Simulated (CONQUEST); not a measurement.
## GeSe under changes of volume

One of the cells (22.567 Å³/atom); the others are scaled copies at fixed shape and fractional positions:

```
Se Ge
1.0
     3.82000    0.00000    0.00000
     0.00000    4.38000    0.00000
     0.00000    0.00000   10.79000
Se Ge
4 4
Direct
  0.25000 0.50300 0.14800
  0.25000 0.99700 0.64800
  0.75000 0.00300 0.35200
  0.75000 0.49700 0.85200
  0.25000 0.10600 0.87900
  0.25000 0.39400 0.37900
  0.75000 0.60600 0.62100
  0.75000 0.89400 0.12100
```

```yaml
Program: CONQUEST 1.3
Functional: PBE
Potentials_or_basis: PseudoDojo NC PBE, DZ, grid of 36 × 48 × 108 points
k_mesh: 7 × 6 × 3
Occupations: fermi-dirac, width 0.05 eV
Spin: no spin polarisation
```

```tsv
volume (Å³/atom)	energy over the lowest point (meV/atom)	pressure (GPa)	gap on the mesh (eV)	largest force (eV/Å)
21.213	144.99	14.1	0.57	1.945
21.664	108.28	12.0	0.62	1.726
22.115	?	?	?	?
22.567	51.74	8.4	0.72	1.343
23.018	30.50	6.8	0.76	1.166
23.469	13.32	5.4	0.80	0.995
23.921	0.00	4.0	0.84	0.834
```

Task: What does the run at 22.115 Å³/atom give?

Result: Energy over the lowest point 77.52 meV/atom; pressure 10.0 GPa; gap on the mesh 0.67 eV; largest force 1.529 eV/Å.

Worked out: A Birch-Murnaghan fit of order 3 (a polynomial in V^(-2/3)) to the other rows has no minimum within the range. It gives 77.47 meV/atom at 22.115 Å³/atom, against the run's 77.52, and -dE/dV = 10.0 GPa, against 10.0. A straight line through the other rows of the gap, of slope 2.25 eV per unit of ln V (its deformation potential), gives 0.67 eV, against the run's 0.67.

Energies are extrapolated to zero smearing.

Caveats: the atomic basis is small; an odd mesh through Γ misses points on the zone boundary, where band edges often lie; the basis of atomic orbitals isn't converged, which shifts pressures, moduli and gaps; forces of over 1 eV/Å show positions far from the minimum, so gaps and moduli don't describe the material at rest (some runs). Spin-orbit coupling on Ge, Se is left out.

Run times: 7 timed runs behind this (PBE equation of state) took 37 to 49 s of wall time each (median 43 s), on one thread of Intel Xeon 6975P-C (Granite Rapids). Launch command: `Conquest`. The hosts were shared with other jobs, which can slow a run.
